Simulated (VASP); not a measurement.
# MgScAlO4 (R3m) in VASP: optical spectrum with HSE06

Aim: the optical spectrum of MgScAlO4 with HSE06.

Everything below comes from runs of VASP 6.6.1. Logs are shortened: lines on timing, memory, paths and dates and some standing lists are left out, and cuts for length are marked.

### 1 Starting point

It takes space group R3m (No. 160, trigonal). The conventional cell has a = 3.269 Å, b = 3.269 Å, c = 25.070 Å, α = 90.00°, β = 90.00°, γ = 120.00°. Mg (site symmetry 3m) is surrounded by 4 O at 1.96 to 2.01 Å. Sc (site symmetry 3m) has 6 O at 2.15 Å as nearest neighbours. Al (site symmetry 3m) is surrounded by 5 O at 1.86 to 1.89 Å. Around O (site symmetry 3m) lie 3 Al at 1.89 Å. Around O (site symmetry 3m) lie 1 Al at 1.88 Å and 3 Mg at 1.96 Å. Around O (site symmetry 3m) lie 1 Mg at 2.01 Å and 3 Sc at 2.15 Å. Around O (site symmetry 3m) lie 1 Al at 1.86 Å.

The cell comes from a database or a generator and needn't be the stable form of this composition.

### 2 Optical spectrum, HSE06

Contents of POSCAR:

```
MgScAlO4
1.0
    1.6342874651      0.9435563079      8.3566713346
   -1.6342874651      0.9435563079      8.3566713346
    0.0000000000     -1.8871126159      8.3566713346
Mg Sc Al O
1 1 1 4
Direct
    0.7831530000      0.7831530000      0.7831530000
    0.9954016700      0.9954016700      0.9954016700
    0.2132843300      0.2132843300      0.2132843300
    0.8789923300      0.8789923300      0.8789923300
    0.1382220000      0.1382220000      0.1382220000
    0.7031193300      0.7031193300      0.7031193300
    0.2875240000      0.2875240000      0.2875240000
```

Contents of INCAR.step1:

```
  PREC = Accurate
  ENCUT = 450
  EDIFF = 1E-5
  ISMEAR = -1
  SIGMA = 0.05
  LREAL = False
  LASPH = True
  NELM = 100
  ALGO = Normal
  ISIF = 2
  LWAVE = True
  LCHARG = False
  NBANDS = 52
  KPAR = 8
  GGA = PE
```

Contents of INCAR.step2:

```
  PREC = Accurate
  ENCUT = 450
  EDIFF = 1E-6
  ISMEAR = -1
  SIGMA = 0.05
  LREAL = False
  LASPH = True
  NELM = 100
  ALGO = Normal
  ISIF = 2
  LWAVE = False
  LCHARG = False
  GGA = PE
  LHFCALC = True
  HFSCREEN = 0.2
  PRECFOCK = Fast
  LOPTICS = True
  NBANDS = 52
  NEDOS = 2000
  CSHIFT = 0.05
  KPAR = 8
  ISTART = 1
```

Contents of KPOINTS:

```
regular mesh
0
Gamma
  4 4 4
```

Potentials or basis: VASP PAW PBE potentials, release 64 (Mg, Sc_sv, Al, O).

Started as:

```
cat potpaw_PBE.64/Mg/POTCAR potpaw_PBE.64/Sc_sv/POTCAR potpaw_PBE.64/Al/POTCAR potpaw_PBE.64/O/POTCAR > POTCAR
cp INCAR.step1 INCAR
mpirun -np 8 vasp_std > vasp.out
cp INCAR.step2 INCAR
mpirun -np 8 vasp_std > vasp.out
```

OUTCAR:

```text
PREC = Accurate
   ENCUT = 450
   EDIFF = 1E-6
   ISMEAR = -1
   LREAL = False
   LASPH = True
   NELM = 100
   ISIF = 2
   GGA = PE
   LHFCALC = True
   HFSCREEN = 0.2
   PRECFOCK = Fast
   ISTART = 1

 ion  position               nearest neighbor table
   1  0.783  0.783  0.783-   5 1.96   5 1.96   5 1.96   6 2.01   4 2.40   3 3.07   3 3.07   3 3.07

   2  0.995  0.995  0.995-   6 2.15   6 2.15   6 2.15   7 2.15   7 2.15   7 2.15
   3  0.213  0.213  0.213-   7 1.86   5 1.88   4 1.89   4 1.89   4 1.89   1 3.07   1 3.07   1 3.07

   4  0.879  0.879  0.879-   3 1.89   3 1.89   3 1.89   1 2.40
   5  0.138  0.138  0.138-   3 1.88   1 1.96   1 1.96   1 1.96
   6  0.703  0.703  0.703-   1 2.01   2 2.15   2 2.15   2 2.15
   7  0.288  0.288  0.288-   3 1.86   2 2.15   2 2.15   2 2.15

  LATTYP: Found a trigonal (rhomboedric) cell.
 ALAT       =     8.5670969307
 COS(alpha) =     0.9272187461

  Lattice vectors:

 A1 = (   1.6342874651,   0.9435563079,   8.3566713346)
 A2 = (  -1.6342874651,   0.9435563079,   8.3566713346)
 A3 = (   0.0000000000,  -1.8871126159,   8.3566713346)

Analysis of symmetry for initial positions (statically):
=====================================================================
 Subroutine PRICEL returns:
 Original cell was already a primitive cell.

 Routine SETGRP: Setting up the symmetry group for a
 trigonal (rhombohedral) supercell.

 Subroutine GETGRP returns: Found  6 space group operations
 (whereof  6 operations were pure point group operations)
 out of a pool of 12 trial point group operations.

The static configuration has the point symmetry C_3v.

Analysis of symmetry for dynamics (positions and initial velocities):
[... 640 lines left out ...]
  energy-cutoff  :      450.00
  volume of cell :       77.32
      direct lattice vectors                 reciprocal lattice vectors
     1.634287465  0.943556308  8.356671335     0.305943728  0.176636694  0.039888290
    -1.634287465  0.943556308  8.356671335    -0.305943728  0.176636694  0.039888290
     0.000000000 -1.887112616  8.356671335     0.000000000 -0.353273388  0.039888290

 POSITION                                       TOTAL-FORCE (eV/Angst)
 -----------------------------------------------------------------------------------
      0.00000     -0.00000     19.63366         0.000000      0.000000     -0.001735
      0.00000     -0.00000     24.95473         0.000000     -0.000000      0.024095
      0.00000     -0.00000      5.34704         0.000000      0.000000     -0.057059
      0.00000     -0.00000     22.03635         0.000000      0.000000     -0.001691
      0.00000     -0.00000      3.46523         0.000000     -0.000000      0.079379
      0.00000     -0.00000     17.62721         0.000000      0.000000     -0.034026
      0.00000     -0.00000      7.20823         0.000000      0.000000     -0.008963
 -----------------------------------------------------------------------------------
    total drift:                                0.000004     -0.000003     -0.008694

  FREE ENERGIE OF THE ION-ELECTRON SYSTEM (eV)
  ---------------------------------------------------
  free  energy   TOTEN  =       -64.0746191493 eV

  energy  without entropy=      -64.0746191492  energy(sigma->0) =      -64.07461915

 electrical conductivity sigma (Mega S m-1) (frequency dependency in vasprun.xml)
  --------------------------------------------------------------------------------------
         NaN         NaN         NaN
         NaN         NaN         NaN
         NaN         NaN         NaN

  frequency dependent IMAGINARY DIELECTRIC FUNCTION (independent particle, no local field effects) density-density
     E(ev)      X         Y         Z        XY        YZ        ZX
  --------------------------------------------------------------------------------------------------------------
     0.00000     0.00000     0.00000     0.00000     0.00000     0.00000     0.00000
     0.97194     0.00188     0.00188     0.00154     0.00000    -0.00000     0.00000
     1.94388     0.00405     0.00405     0.00333     0.00000    -0.00000     0.00000
     2.91582     0.00698     0.00698     0.00577     0.00000    -0.00000     0.00000
     3.88776     0.01167     0.01167     0.00981     0.00000    -0.00000     0.00000
     4.85970     0.02147     0.02147     0.01948     0.00000    -0.00000     0.00000
[... 92 lines left out ...]
    95.25020     0.00006     0.00006     0.00006     0.00000    -0.00000    -0.00000
    96.22214     0.00006     0.00006     0.00006     0.00000    -0.00000    -0.00000

  frequency dependent      REAL DIELECTRIC FUNCTION (independent particle, no local field effects) density-density
     E(ev)        X           Y           Z          XY          YZ          ZX
  --------------------------------------------------------------------------------------------------------------
     0.00000     3.11012     3.11012     2.87806     0.00000    -0.00000     0.00000
     0.97194     3.12815     3.12815     2.89286     0.00000    -0.00000     0.00000
     1.94388     3.18502     3.18502     2.93959     0.00000    -0.00000     0.00000
     2.91582     3.29044     3.29044     3.02649     0.00000    -0.00000     0.00000
     3.88776     3.46730     3.46730     3.17379     0.00000    -0.00000     0.00000
     4.85970     3.77481     3.77481     3.44061     0.00000    -0.00000     0.00000
[... 92 lines left out ...]
    95.25020     0.94513     0.94513     0.94487    -0.00000     0.00000    -0.00000
    96.22214     0.94631     0.94631     0.94606    -0.00000     0.00000    -0.00000

  frequency dependent IMAGINARY DIELECTRIC FUNCTION (independent particle, no local field effects) current-current
     E(ev)      X         Y         Z        XY        YZ        ZX
  --------------------------------------------------------------------------------------------------------------
     0.00000     4.34383     4.34383     3.86599    -0.00000    -0.00000    -0.00000
     0.97194     0.22092     0.22092     0.19636    -0.00000    -0.00000    -0.00000
     1.94388     0.11650     0.11650     0.10315    -0.00000    -0.00000    -0.00000
     2.91582     0.08557     0.08557     0.07530    -0.00000    -0.00000    -0.00000
     3.88776     0.07518     0.07518     0.06576    -0.00000    -0.00000    -0.00000
     4.85970     0.07865     0.07865     0.06979    -0.00000    -0.00000    -0.00000
[... 92 lines left out ...]
    95.25020     0.00000     0.00000     0.00000    -0.00000    -0.00000     0.00000
    96.22214     0.00000     0.00000     0.00000    -0.00000    -0.00000     0.00000

  frequency dependent      REAL DIELECTRIC FUNCTION (independent particle, no local field effects) current-current
     E(ev)        X           Y           Z          XY          YZ          ZX
  --------------------------------------------------------------------------------------------------------------
     0.00000     3.11074     3.11074     2.87857    -0.00000    -0.00000    -0.00000
     0.97194     3.12874     3.12874     2.89335    -0.00000    -0.00000    -0.00000
     1.94388     3.18565     3.18565     2.94011    -0.00000    -0.00000    -0.00000
     2.91582     3.29116     3.29116     3.02708    -0.00000    -0.00000    -0.00000
     3.88776     3.46817     3.46817     3.17452    -0.00000    -0.00000    -0.00000
     4.85970     3.77605     3.77605     3.44172    -0.00000    -0.00000    -0.00000
[... 92 lines left out ...]
    95.25020     0.94513     0.94513     0.94486     0.00000     0.00000     0.00000
    96.22214     0.94631     0.94631     0.94606     0.00000     0.00000     0.00000
```

OSZICAR.step1:

```text
N       E                     dE             d eps       ncg     rms          rms(c)
DAV:   1     0.332024338052E+03    0.33202E+03   -0.15059E+04  1360   0.687E+02
DAV:   2    -0.358794758527E+02   -0.36790E+03   -0.33883E+03  1428   0.243E+02
DAV:   3    -0.626299853305E+02   -0.26751E+02   -0.26214E+02  1620   0.720E+01
DAV:   4    -0.632150534387E+02   -0.58507E+00   -0.58408E+00  1744   0.113E+01
DAV:   5    -0.632310371078E+02   -0.15984E-01   -0.15982E-01  1652   0.167E+00    0.197E+01
DAV:   6    -0.532138108968E+02    0.10017E+02   -0.14639E+01  2000   0.279E+01    0.741E+00
DAV:   7    -0.531184667673E+02    0.95344E-01   -0.12576E+00  1520   0.489E+00    0.454E+00
DAV:   8    -0.530553801384E+02    0.63087E-01   -0.26124E-01  2028   0.341E+00    0.682E-01
DAV:   9    -0.530514291142E+02    0.39510E-02   -0.12203E-02  1952   0.857E-01    0.326E-01
DAV:  10    -0.530529697739E+02   -0.15407E-02   -0.56026E-03  1984   0.515E-01    0.138E-01
DAV:  11    -0.530534073394E+02   -0.43757E-03   -0.68761E-04  1596   0.121E-01    0.589E-02
DAV:  12    -0.530535151106E+02   -0.10777E-03   -0.11550E-04  1680   0.524E-02    0.119E-02
DAV:  13    -0.530535192435E+02   -0.41328E-05   -0.66838E-06  1560   0.220E-02
   1 F= -.53053519E+02 E0= -.53053519E+02  d E =-.631158E-11
```

It took 53 min on 8 MPI ranks of Intel Xeon Platinum 8488C (Sapphire Rapids), shared host; peak memory 0.68 GiB.

Results:

* Free energy: -64.0746 eV
* Largest force: 0.079 eV/Å
* Band gap on the k mesh: 5.93 eV, direct

Forces on the atoms (eV/Å):
```
Mg   0.000  0.000 -0.002
Sc   0.000  0.000  0.024
Al   0.000  0.000 -0.057
O    0.000  0.000 -0.002
O    0.000  0.000  0.079
O    0.000  0.000 -0.034
O    0.000  0.000 -0.009
```

Dielectric function (mean over the directions given):
```tsv
energy (eV)	real part	imaginary part
0.29	3.03	0.00
1.26	3.06	0.00
2.33	3.14	0.00
3.30	3.26	0.01
4.37	3.49	0.01
5.44	3.99	0.04
6.41	4.64	0.80
7.48	3.23	1.77
8.55	3.89	2.34
9.53	3.47	3.24
10.59	1.10	4.49
11.57	0.97	2.02
12.64	0.26	2.72
13.70	1.24	2.17
14.68	0.92	1.78
15.75	1.36	2.26
16.81	0.43	1.68
17.79	1.51	2.07
18.86	0.04	1.97
19.92	0.16	1.56
```

Caveat: the k mesh is coarse (spacing up to 0.56 Å⁻¹), so the values aren't converged, least of all with exact exchange; spectra need much finer meshes, so this one isn't converged; independent-particle spectra lack excitons; the PAW data sets were made with another functional, which shifts forces and pressure a little. A k mesh can miss the band edges.
